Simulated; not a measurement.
**CdAg under strain**

Level of theory: DFT PBEsol, scalar-relativistic, plane waves, PAW. Settings: 420 eV cutoff, 16×16×16 k-mesh, Gaussian smearing of 0.10 eV, no spin polarisation.

Reference structure (relaxed):

```xyz
2
Lattice="3.3097 0.0000 0.0000 0.0000 3.3097 0.0000 0.0000 0.0000 3.3097" Properties=species:S:1:pos:R:3 pbc="T T T"
Cd    1.6549    1.6549    1.6549
Ag    0.0000    0.0000    0.0000
```

Deformation: all cell vectors scaled alike, the atoms relaxed, all within the symmetry that the strain leaves. Energies are extrapolated to zero smearing. Stress is positive in compression, on the Cartesian axes of the cell above. On this cell's mesh the reference holds a stress of up to 0.14 GPa.

```
strain (%)  ΔE (meV/atom) a (Å) b (Å) c (Å)  σxx (GPa)  σyy (GPa)  σzz (GPa)
      -6.0          231.9  3.111  3.111  3.111      29.85      29.85      29.85
      -4.0           92.5  3.177  3.177  3.177      16.46      16.46      16.46
      -2.0           20.4  3.244  3.244  3.244       6.76       6.76       6.76
      +0.0            0.0  3.310  3.310  3.310      -0.14      -0.14      -0.14
      +2.0              ?  3.376  3.376  3.376          ?          ?          ?
      +4.0              ?  3.442  3.442  3.442          ?          ?          ?
      +6.0          136.3  3.508  3.508  3.508     -10.27     -10.27     -10.27
```

Fill in the row at +2.0 %.

ΔE 18.7 meV/atom; σxx -4.93 GPa; σyy -4.93 GPa; σzz -4.93 GPa.

Fill in the row at +4.0 %.

ΔE 66.7 meV/atom; σxx -8.18 GPa; σyy -8.18 GPa; σzz -8.18 GPa.

Timing: 7 of the runs behind this (PBEsol single point; inputs of 2 atoms) took 4.3 to 5.9 s of wall time each (median 4.8 s), on one thread of Arm Neoverse V2. Launch command: `dft run input.yaml --threads 1 --pin off --max-ram 2560MiB --backend cpu --events-out ev --progress --plain --runs-dir out`. The hosts were shared with other jobs. The program was a development build.
